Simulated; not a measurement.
**How far is PAW off for TiS?**

```
Ti S
1.0
     3.26729    0.00000    0.00000
    -1.63364    2.82955    0.00000
     0.00000    0.00000    6.43148
Ti S
2 2
Direct
  0.00000 0.00000 0.00000
  0.00000 0.00000 0.50000
  0.33333 0.66667 0.25000
  0.66667 0.33333 0.75000
```

Atom numbers follow the list: Ti1, Ti2, S3, S4.

Structure from Materials Project entry mp-554462 (possibly hypothetical), not relaxed further.

Methods: DFT, r2SCAN, PAW with the program's default frozen-core files, scalar-relativistic; DFT, r2SCAN, all-electron LAPW, scalar-relativistic.

For PAW: a Γ-centred 13×13×6 k mesh, Fermi–Dirac smearing of 0.03 eV, cutoff 500 eV, no spin polarisation; the PAW files were made with PBE, and the program remakes their frozen cores for this functional. LAPW targets a basis error of 1 meV/atom. The runs share mesh, smearing and spin set-up. Plane-wave (PAW) pressures include the program's estimate of the Pulay term.

Stress and pressure are positive in compression.

Levels count from the Fermi level.

PAW results:

```csv
quantity,PAW
pressure (GPa),-0.44
stress xx (GPa),-0.27
stress zz (GPa),-0.76
highest filled level at L (eV),-1.340
lowest empty level at L (eV),1.922
highest filled level at H (eV),-0.457
lowest empty level at H (eV),1.570
```

Q: What does full-potential LAPW give for the same quantities?

A: 
| quantity | LAPW |
| --- | --- |
| pressure (GPa) | -0.44 |
| stress xx (GPa) | -0.27 |
| stress zz (GPa) | -0.78 |
| highest filled level at L (eV) | -1.340 |
| lowest empty level at L (eV) | 1.920 |
| highest filled level at H (eV) | -0.457 |
| lowest empty level at H (eV) | 1.569 |

Time and hardware: of two timed runs behind this (inputs of 4 atoms), the shorter took 47 s of wall time and the longer 58 s, on one thread (processor not recorded). The program was a development build.
